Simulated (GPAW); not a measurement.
# HoSb (Fm-3m) in GPAW: single point with PBE

Aim: the single point of HoSb with PBE.

Program: GPAW 26.7.0. These are calculated values, not measurements. Logs are shortened: lines on timing, memory, paths and dates and some standing lists are left out, and cuts for length are marked. The log counts tension as positive stress, the text compression.

## (1) The crystal as given

It takes space group Fm-3m (No. 225, cubic). Conventional cell: a = 6.130 Å, b = 6.130 Å, c = 6.130 Å, α = 90.00°, β = 90.00°, γ = 90.00°. Around Ho (site symmetry m-3m) lie 6 Sb at 3.06 Å. Sb (site symmetry m-3m) is surrounded by 6 Ho at 3.06 Å.

## (2) Single point, PBE, collinear spin, ferromagnetic start

Input file run.py:

```python
from ase import Atoms
from ase.dft.bandgap import bandgap
from ase.io import write
from ase.units import GPa
from gpaw import GPAW, PW

atoms = Atoms(['Ho', 'Sb'],
              cell=[[0.0, 3.065, 3.065],
                    [3.065, 0.0, 3.065],
                    [3.065, 3.065, 0.0]],
              scaled_positions=[[0.0, 0.0, 0.0],
                                [0.5, 0.5, 0.5]],
              pbc=True)
atoms.set_initial_magnetic_moments([5.5, 0.0])

calc = GPAW(mode=PW(800),
            xc='PBE',
            kpts={'size': (8, 8, 8), 'gamma': True},
            occupations={'name': 'fermi-dirac', 'width': 0.05},
            nbands=33,
            convergence={'density': 1e-05, 'energy': 1e-05},
            maxiter=150,
            txt='gpaw.txt')
atoms.calc = calc
energy = atoms.get_potential_energy()
forces = atoms.get_forces()
stress = atoms.get_stress()
calc.write('gs.gpw')
write('result.traj', atoms)
print(f'Energy: {energy:.6f} eV')
print('Forces (eV/A):')
print(forces.round(4))
print('Stress (GPa):', (stress / GPa).round(3))
print('Moments:', calc.get_magnetic_moments().round(3))
print('Fermi level:', round(calc.get_fermi_level(), 4), 'eV')
print(f'Gap: {bandgap(calc)[0]:.4f} eV, direct: {bandgap(calc, direct=True)[0]:.4f} eV')
```

Potentials or basis: GPAW PAW data sets (gpaw-data 1.2.1), pw.

Started as:

```bash
$ OMP_NUM_THREADS=1 python run.py
```

gpaw.txt:

```text
__  _  _
 | _ |_)|_||  |
 |__||  | ||/\| - 26.7.0

Input parameters:
  mode=PW(ecut=800.0),
  convergence={'density': 1e-05, 'energy': 1e-05},
  kpts=MonkhorstPack(size=(8, 8, 8), gamma=True),
  maxiter=150,
  nbands=33,
  occupations=Occupations(name='fermi-dirac', width=0.05),
  xc=XC(name='PBE')

Diagonalizing LCAO Hamiltonian
Converting LCAO to pw mode

                Sb

       Ho

Atoms  # Å, Bohr magnetons
|   | symbol |        x |        y |        z |    initial magnetic moments |
|---|--------|----------|----------|----------|-----------------------------|
| 0 |     Ho | 0.000000 | 0.000000 | 0.000000 | ( 0.0000,  0.0000,  5.5000) |
| 1 |     Sb | 3.065000 | 3.065000 | 3.065000 | ( 0.0000,  0.0000,  0.0000) |

Unit cell  # Å
| periodic |        x |        y |        z |  lengths |    angles |
|----------|----------|----------|----------|----------|-----------|
|      yes | 0.000000 | 3.065000 | 3.065000 | 4.334565 | 60.000000 |
|      yes | 3.065000 | 0.000000 | 3.065000 | 4.334565 | 60.000000 |
|      yes | 3.065000 | 3.065000 | 0.000000 | 4.334565 | 60.000000 |

Number of symmetries: 48
Symmetry operations  # r_c * U_cc + t_c -> r_c
|    | kind |            matrix            |
|----|------|------------------------------|
|  0 |  σ   |  1, 0, 0,  1, 0,-1,  1,-1, 0 |
|  1 |  C2  |  1, 0, 0,  1,-1, 0,  1, 0,-1 |
|  2 |  E   |  1, 0, 0,  0, 1, 0,  0, 0, 1 |
|  3 |  σ   |  1, 0, 0,  0, 0, 1,  0, 1, 0 |
|  4 |  C4  |  1, 0,-1,  1, 0, 0,  1,-1, 0 |
|  5 |  S6  |  1, 0,-1,  1,-1, 0,  1, 0, 0 |
|  6 |  σ   |  1, 0,-1,  0, 1,-1,  0, 0,-1 |
|  7 |  C3  |  1, 0,-1,  0, 0,-1,  0, 1,-1 |
|  8 |  S6  |  1,-1, 0,  1, 0, 0,  1, 0,-1 |
|  9 |  C4  |  1,-1, 0,  1, 0,-1,  1, 0, 0 |
| 10 |  C3  |  1,-1, 0,  0,-1, 1,  0,-1, 0 |
| 11 |  σ   |  1,-1, 0,  0,-1, 0,  0,-1, 1 |
| 12 |  σ   |  0, 1, 0,  1, 0, 0,  0, 0, 1 |
| 13 |  C4  |  0, 1, 0,  0, 1,-1, -1, 1, 0 |
| 14 |  C3  |  0, 1, 0,  0, 0, 1,  1, 0, 0 |
| 15 |  S6  |  0, 1, 0, -1, 1, 0,  0, 1,-1 |
| 16 |  C2  |  0, 1,-1,  1, 0,-1,  0, 0,-1 |
| 17 |  σ   |  0, 1,-1,  0, 1, 0, -1, 1, 0 |
| 18 |  S4  |  0, 1,-1,  0, 0,-1,  1, 0,-1 |
| 19 |  C4  |  0, 1,-1, -1, 1, 0,  0, 1, 0 |
| 20 |  C3  |  0, 0, 1,  1, 0, 0,  0, 1, 0 |
| 21 |  σ   |  0, 0, 1,  0, 1, 0,  1, 0, 0 |
| 22 |  S6  |  0, 0, 1,  0,-1, 1, -1, 0, 1 |
| 23 |  C4  |  0, 0, 1, -1, 0, 1,  0,-1, 1 |
| 24 |  S4  |  0, 0,-1,  1, 0,-1,  0, 1,-1 |
| 25 |  C3  |  0, 0,-1,  0, 1,-1,  1, 0,-1 |
| 26 |  C2  |  0, 0,-1,  0,-1, 0, -1, 0, 0 |
| 27 |  S6  |  0, 0,-1, -1, 0, 0,  0,-1, 0 |
| 28 |  S4  |  0,-1, 1,  1,-1, 0,  0,-1, 0 |
| 29 |  C4  |  0,-1, 1,  0, 0, 1, -1, 0, 1 |
| 30 |  C2  |  0,-1, 1,  0,-1, 0,  1,-1, 0 |
| 31 |  σ   |  0,-1, 1, -1, 0, 1,  0, 0, 1 |
| 32 |  C3  |  0,-1, 0,  1,-1, 0,  0,-1, 1 |
| 33 |  S6  |  0,-1, 0,  0, 0,-1, -1, 0, 0 |
| 34 |  S4  |  0,-1, 0,  0,-1, 1,  1,-1, 0 |
| 35 |  C2  |  0,-1, 0, -1, 0, 0,  0, 0,-1 |
| 36 |  C2  | -1, 1, 0,  0, 1, 0,  0, 1,-1 |
| 37 |  S6  | -1, 1, 0,  0, 1,-1,  0, 1, 0 |
| 38 |  S4  | -1, 1, 0, -1, 0, 1, -1, 0, 0 |
| 39 |  C3  | -1, 1, 0, -1, 0, 0, -1, 0, 1 |
| 40 |  S6  | -1, 0, 1,  0, 0, 1,  0,-1, 1 |
| 41 |  C2  | -1, 0, 1,  0,-1, 1,  0, 0, 1 |
| 42 |  C3  | -1, 0, 1, -1, 1, 0, -1, 0, 0 |
| 43 |  S4  | -1, 0, 1, -1, 0, 0, -1, 1, 0 |
| 44 |  C2  | -1, 0, 0,  0, 0,-1,  0,-1, 0 |
| 45 |  i   | -1, 0, 0,  0,-1, 0,  0, 0,-1 |
| 46 |  σ   | -1, 0, 0, -1, 1, 0, -1, 0, 1 |
| 47 |  C2  | -1, 0, 0, -1, 0, 1, -1, 1, 0 |

BZ-sampling:
  Number of BZ points: 512
  Number of IBZ points: 29

  Monkhorst-Pack size: [8, 8, 8]
  Monkhorst-Pack shift: [0.0625, 0.0625, 0.0625]

K-points  # in reciprocal-cell coordinates
|     |                                coordinates |     weight |
|-----|--------------------------------------------|------------|
|   0 | (  0.00000000,   0.00000000,   0.00000000) | 0.00195312 |
|   1 | (  0.12500000,   0.12500000,   0.00000000) | 0.01171875 |
|   2 | (  0.12500000,   0.12500000,   0.12500000) | 0.01562500 |
|   3 | (  0.25000000,   0.12500000,   0.12500000) | 0.02343750 |
|   4 | (  0.25000000,   0.25000000,   0.00000000) | 0.01171875 |
|   5 | (  0.25000000,   0.25000000,   0.12500000) | 0.04687500 |
|   6 | (  0.25000000,   0.25000000,   0.25000000) | 0.01562500 |
|   7 | (  0.37500000,   0.25000000,  -0.37500000) | 0.04687500 |
|   8 | (  0.37500000,   0.25000000,   0.12500000) | 0.04687500 |
|   9 | (  0.37500000,   0.25000000,   0.25000000) | 0.04687500 |
| ... |                                            |            |
|  28 | (  0.50000000,   0.50000000,   0.50000000) | 0.00781250 |

Plane wave coefficients: 2996
Cutoff: 800.0 eV

Spin-components: 2 (collinear spins)
Bands:           33
Projectors:      14
Spin-degeneracy: 1
Datatype:        complex128

Parallelization:
  kpt:    1
  domain: 1
  band:   1

Density:
  Valence electrons: 36.0
  Components: 2
  Grid points: [30 30 30]
  Charge: 0.0  # |e|

Potential:
  Grid points: [30 30 30]

species:
  Ho:
    name:    Holmium
    Z:       67.0
    valence: 21
    core:    46
    charge:  0.0  # [|e|]
    compensation charges:
      type: gauss
      rc: 0.35  # [Å]
      lmax: 2
    cutoffs:
      filter: 1.17  # [Å]
      core: 1.75  # [Å]
    projectors
    | kind |    occ | energy [eV] | rcut [Å] |
    |------|--------|-------------|----------|
    |   5s |  2.000 |     -50.378 |    1.164 |
    |   6s |  2.000 |      -3.789 |    1.164 |
    |   5p |  6.000 |     -25.868 |    1.164 |
    |   6p |  0.000 |      -1.147 |    1.164 |
    |   5d |  0.000 |      -1.042 |    1.164 |
    |   4f | 11.000 |      -3.138 |    1.164 |
    |    d |        |      26.169 |    1.164 |
    |    f |        |      24.074 |    1.164 |

    Using partial waves for Ho as LCAO basis

  Sb:
    name:    Antimony
    Z:       51.0
    valence: 15
    core:    36
    charge:  0.0  # [|e|]
    compensation charges:
      type: gauss
      rc: 0.36  # [Å]
      lmax: 2
    cutoffs:
      filter: 2.23  # [Å]
      core: 2.23  # [Å]
    projectors
    | kind |    occ | energy [eV] | rcut [Å] |
    |------|--------|-------------|----------|
    |   5s |  2.000 |     -12.815 |    1.154 |
    |   5p |  3.000 |      -4.830 |    1.233 |
    |   4d | 10.000 |     -33.514 |    1.196 |
    |    s |        |      14.396 |    1.154 |
    |    p |        |      22.381 |    1.233 |
    |    d |        |      -6.303 |    1.196 |

    Using partial waves for Sb as LCAO basis

Reference energy: -519588.517760  # eV

eigensolver:
  PPCG
  Converge bands: occupied
  niter=2

density mixing:
  MSR1-Mixer
  Pratt-step length: 0.05
  Maximum mixing coefficient: 0.75
  Old densities: 10
  SVD Regularization: 0.005
  Good broyden scale: 1.0
  Trust region scale: 1.0
  Backstep threshold: 4.0
  History deletion threshold: 6.0
  Fourier metric: weight=20.0, sigma=0.015

occupation numbers:
  Fermi-Dirac:
    width: 0.0500  # eV

poisson solver:
  ecut: 6400.0  # eV

xc functional:
  name: PBE with 2 nearest neighbor stencil

convergence criteria:
- Maximum integral of absolute [dens]ity change: 1e-05 electrons / valence electron
- Maximum [total energy] change in last 3 cyles: 1e-05 eV / valence electron
- Maximum integral of absolute [eigenst]ate change: 4e-08 eV^2 / valence electron
maximum number of iterations: 150

SCF iterations
|iter     | |      energy | eigst |  dens |  magmom |
|---------|-|-------------|-------|-------|---------|
|iter:   1| |  -96.500855 | +0.78 |       |  +5.0857|
|iter:   2| |  -62.807237 | -0.96 | -0.38 |  +4.8596|
|iter:   3| | -369.956277 | +1.20 | -0.42 |  +1.1574|
|iter:   4| |  -43.005471 | +0.71 | -0.14 |  +1.3426|
|iter:   5| | -165.613413 | +0.77 | -0.29 |  +1.7733|
|iter:   6| |  -66.756544 | -0.22 | -0.42 |  +0.9336|
|iter:   7| |   -8.806543 | -0.06 | -0.54 |  +0.1155|
|iter:   8| |  -14.626116 | -0.87 | -1.07 |  +0.8347|
|iter:   9| |   -9.058799 | -1.04 | -0.68 |  +0.3197|
|iter:  10| |  -10.125213 | -1.21 | -0.86 |  +1.3622|
|iter:  11| |   -9.936607 | -1.47 | -0.90 |  +1.4472|
|iter:  12| |  -10.260235 | -1.27 | -0.89 |  +3.5518|
|iter:  13| |  -10.215771 | -2.22 | -1.31 |  +3.8313|
|iter:  14| |  -10.061648 | -2.82 | -1.46 |  +4.5566|
|iter:  15| |  -10.171455 | -3.14 | -1.48 |  +3.8584|
|iter:  16| |  -10.089733 | -3.22 | -1.71 |  +3.5396|
|iter:  17| |  -10.088848 | -3.64 | -1.82 |  +3.6899|
|iter:  18| |  -10.097594 | -4.49 | -2.50 |  +3.7431|
|iter:  19| |  -10.081926 | -5.10 | -2.64 |  +3.7421|
|iter:  20| |  -10.082107 | -5.92 | -3.07 |  +3.7576|
|iter:  21| |  -10.082187c| -6.59 | -3.64 |  +3.7605|
|iter:  22| |  -10.082238c| -6.98 | -3.81 |  +3.7623|
|iter:  23| |  -10.082289c| -6.91 | -4.39 |  +3.7631|
|iter:  24| |  -10.082293c| -7.81c| -4.55 |  +3.7628|
|iter:  25| |  -10.082297c| -8.22c| -5.00c|  +3.7627|

Converged in 25 steps
Energy contributions relative to reference atoms: (reference = -519588.517760)

Energy contributions:
  Kinetic:         -55.273727
  Coulomb:          49.549891
  Zero:              1.284039
  External:          0.000000
  Xc:               -5.541275
  Entropy:          -0.202450
  Spinorbit:         0.000000
  ----------------------------
  Free energy:     -10.183523
  Extrapolated:    -10.082297

dipole moment: (-31.298523, -31.298523, -31.298523)  # |e|*Ang

Total magnetic moment: (0.000000, 0.000000, 3.762747)

Local magnetic moments
|        x |        y |        z |
|----------|----------|----------|
| 0.000000 | 0.000000 | 3.607670 |  # Ho   0
| 0.000000 | 0.000000 | 0.027981 |  # Sb   1

Fermi level: 7.357
Eigenvalues  # (at kpt = [0.000, 0.000, 0.000])
| band index |      eig [eV] | occ [0-1] |      eig [eV] | occ [0-1] |
|------------|---------------|-----------|---------------|-----------|
|          0 |       -40.541 |     1.000 |       -38.958 |     1.000 |
|        ... |               |           |               |           |
|          8 |       -15.389 |     1.000 |       -14.267 |     1.000 |
|          9 |        -2.272 |     1.000 |        -2.186 |     1.000 |
|         10 |         4.436 |     1.000 |         7.026 |     0.999 |
|         11 |         4.436 |     1.000 |         7.026 |     0.999 |
|         12 |         4.436 |     1.000 |         7.026 |     0.999 |
|         13 |         4.610 |     1.000 |         7.287 |     0.802 |
|         14 |         4.610 |     1.000 |         7.381 |     0.384 |
|         15 |         4.610 |     1.000 |         7.381 |     0.384 |
|         16 |         4.663 |     1.000 |         7.381 |     0.384 |
|         17 |         8.748 |     0.000 |         9.113 |     0.000 |
|         18 |         8.748 |     0.000 |         9.113 |     0.000 |
|         19 |         8.748 |     0.000 |         9.113 |     0.000 |
|         20 |         9.351 |     0.000 |         9.606 |     0.000 |
|         21 |         9.351 |     0.000 |         9.606 |     0.000 |
|         22 |         9.351 |     0.000 |         9.606 |     0.000 |
|        ... |               |           |               |           |
|         32 |        20.915 |     0.000 |        21.459 |     0.000 |

No gap
No difference between direct/indirect transitions

Forces  # eV/Ang
|       x |       y |       z |
|---------|---------|---------|
| 0.00000 | 0.00000 | 0.00000 |  # Ho   0
| 0.00000 | 0.00000 | 0.00000 |  # Sb   1

Stress tensor  # eV/Ang^3
|         x |         y |         z |
|-----------|-----------|-----------|
| -0.020703 |  0.000000 |  0.000000 |
|  0.000000 | -0.020703 | -0.000000 |
|  0.000000 | -0.000000 | -0.020703 |

# Writing to gs.gpw (mode='')
```

Wall time 6.1 min (1 thread of Arm Neoverse V1, shared host); peak memory 0.32 GiB.

Results:

* Free energy: -10.1835 eV
* Pressure: 3.3 GPa
* Band gap on the k mesh: none (metal or under the smearing width)
* Net moment: 3.76 μB per cell
* Site moments: Ho +3.61; Sb +0.03 μB

Caveat: one-centre terms of the f shell are cut off; the magnetic or orbital state may not be the lowest; spin-orbit coupling is left out, which moves the levels of the heavy elements; without U or exact exchange the f levels are misplaced, which can close gaps and shift moments and volumes.
